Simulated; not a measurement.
The system is NiO2.

```xyz
3
Lattice="2.4377 -1.4070 0.0000 2.4377 1.4070 0.0000 -1.6073 0.0000 4.5253" Properties=species:S:1:pos:R:3 pbc="T T T"
Ni    0.0000    0.0000    0.0000
O     0.0413    0.0000    3.4800
O     3.2268    0.0000    1.0453
```

Base run:

| Property | Result |
| --- | --- |
| Program | unnamed code |
| Functional | PBEsol |
| Potentials or basis | built-in PAW |
| Cutoff | 420 eV |
| Density cutoff | 1680 eV |
| k mesh | 11 × 11 × 6 |
| Occupations | fermi-dirac, width 0.05 eV |
| Spin | collinear spin, ferromagnetic start |
| Starting moments | [1.0, 0.0, 0.0] μB |
| Hubbard terms | Ni d U = 4 eV |

Its results: band gap on the k mesh 1.03 eV, indirect (least direct gap 1.31 eV); pressure -16.8 GPa; net moment 0.00 μB per cell; largest force 1.990 eV/Å.

Question: After a change of settings the same cell gave: band gap on the k mesh 0.67 eV, indirect (least direct gap 0.82 eV); pressure -17.4 GPa; net moment 0.00 μB per cell; largest force 2.117 eV/Å. Which change was it?
A. hubbard terms from Ni d U = 4 eV to Ni d U = 2 eV
B. hubbard terms from Ni d U = 4 eV to none; hubbard projectors from ortho-atomic (the default) to none
C. functional from PBEsol to LDA; hubbard terms from Ni d U = 4 eV to none; hubbard projectors from ortho-atomic (the default) to none
D. functional from PBEsol to r2SCAN; cutoff from 420 eV to 500 eV; density cutoff from 1680 eV to 2000 eV; hubbard terms from Ni d U = 4 eV to none; hubbard projectors from ortho-atomic (the default) to none

Answer: B.

The U term pushes filled and empty states of the shell apart.

Caveats: the PAW data sets come from PBE, with cores solved anew for the run's functional, which leaves a small shift of forces and pressure; forces of over 1 eV/Å show positions far from the minimum, so gaps and moduli don't describe the material at rest; the magnetic or orbital state may not be the lowest (some runs).

Not every run made on this cell is shown here.

Wall times with 3 atoms in the input: LDA band structure, 22 s on one thread; r2SCAN band structure, 31 s on 2 threads; PBEsol band structure, 41 s on 2 threads; PBEsol+U band structure (7 runs), 53 s to 5.7 min each on 2 threads. They ran on various AMD EPYC and Intel Xeon processors. Launch command of the longest: `dft run input.yaml --threads 2 --pin off --max-ram 5632MiB --backend cpu --events-out ev --progress --plain --runs-dir out`. Each time covers all that its run computed. The hosts were shared, so the times are rough. The program was a development build.
